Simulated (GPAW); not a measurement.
Set up this calculation in GPAW 26.7.0, as an ASE script.

* Task: single point
* Functional: LDA
* Potentials or basis: JTH PAW 2.0, LDA
* Cutoff: 600 eV
* Basis: pw
* k mesh: 5 × 5 × 5
* Occupations: fermi-dirac, width 0.05 eV
* Spin: no spin polarisation
* Maxiter: 150
* Data set: Au jth, Nb jth

Nb3Au:

```
CELL_PARAMETERS angstrom
5.21500 0.00000 0.00000
0.00000 5.21500 0.00000
0.00000 0.00000 5.21500
ATOMIC_POSITIONS crystal
Au 0.50000 0.50000 0.50000
Au 0.00000 0.00000 0.00000
Nb 0.00000 0.50000 0.25000
Nb 0.00000 0.50000 0.75000
Nb 0.50000 0.25000 0.00000
Nb 0.75000 0.00000 0.50000
Nb 0.50000 0.75000 0.00000
Nb 0.25000 0.00000 0.50000
```

The input as run:

run.py

```python
from ase import Atoms
from ase.dft.bandgap import bandgap
from ase.io import write
from ase.units import GPa
from gpaw import GPAW, PW, setup_paths

setup_paths.insert(0, '.')

atoms = Atoms(['Au', 'Au', 'Nb', 'Nb', 'Nb', 'Nb', 'Nb', 'Nb'],
              cell=[[5.215, 0.0, 0.0],
                    [0.0, 5.215, 0.0],
                    [0.0, 0.0, 5.215]],
              scaled_positions=[[0.5, 0.5, 0.5],
                                [0.0, 0.0, 0.0],
                                [0.0, 0.5, 0.25],
                                [0.0, 0.5, 0.75],
                                [0.5, 0.25, 0.0],
                                [0.75, 0.0, 0.5],
                                [0.5, 0.75, 0.0],
                                [0.25, 0.0, 0.5]],
              pbc=True)

calc = GPAW(mode=PW(600),
            xc='LDA',
            kpts={'size': (5, 5, 5), 'gamma': True},
            occupations={'name': 'fermi-dirac', 'width': 0.05},
            setups={'Au': 'jth', 'Nb': 'jth'},
            nbands=-37,
            convergence={'density': 1e-05, 'energy': 1e-05},
            maxiter=150,
            txt='gpaw.txt')
atoms.calc = calc
energy = atoms.get_potential_energy()
forces = atoms.get_forces()
stress = atoms.get_stress()
calc.write('gs.gpw')
write('result.traj', atoms)
print(f'Energy: {energy:.6f} eV')
print('Forces (eV/A):')
print(forces.round(4))
print('Stress (GPa):', (stress / GPa).round(3))
print('Fermi level:', round(calc.get_fermi_level(), 4), 'eV')
print(f'Gap: {bandgap(calc)[0]:.4f} eV, direct: {bandgap(calc, direct=True)[0]:.4f} eV')
```

Potentials or basis: JTH PAW 2.0, LDA, pw.

Run with:

```bash
$ OMP_NUM_THREADS=1 python run.py
```

Results of the run:

| Quantity | Value |
| --- | --- |
| Pressure | -8.6 GPa |
| Band gap on the k mesh | none (metal or under the smearing width) |

Caveat: the program truncates these outside data sets.

It took 3 min on 1 thread of Arm Neoverse V1 (shared host), peak memory 0.31 GiB.
